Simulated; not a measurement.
BaLiF3:

```
Ba F Li
1.0
     3.98858    0.00000    0.00000
     0.00000    3.98858    0.00000
     0.00000    0.00000    3.98858
Ba F Li
1 3 1
Direct
  0.00000 0.00000 0.00000
  0.50000 0.00000 0.50000
  0.50000 0.50000 0.00000
  0.00000 0.50000 0.50000
  0.50000 0.50000 0.50000
```

The cell comes from a database or a generator and needn't be the stable form of this composition.

Base run:

| Item | Value |
| --- | --- |
| Program | unnamed code |
| Functional | PBEsol |
| Potentials or basis | all-electron LAPW, scalar-relativistic |
| Cutoff | 259 eV (chosen from the basis error) |
| Basis error allowed | 0.002 eV/atom |
| k mesh | 7 × 7 × 7 |
| Occupations | fermi-dirac, width 0.05 eV |
| Spin | no spin polarisation |

Its results: band gap on the k mesh 6.58 eV, direct; pressure -1.7 GPa.

Question: The run is repeated on the same cell with these changes: functional from PBEsol to LDA. What comes out?

Answer: Band gap on the k mesh 6.56 eV, direct; pressure -5.9 GPa.

LDA binds more tightly than PBEsol, so the same cell stands under less pressure.

Caveats: spin-orbit coupling is left out, which moves the levels of the heavy elements.

Wall-clock times with 5 atoms in the input: LDA band structure, 4.8 s; PBEsol band structure, 5 s. They ran on 4 threads of Arm Neoverse V1. The times give a sense of scale, and aren't a controlled comparison. The hosts were shared, and the program was a development build.
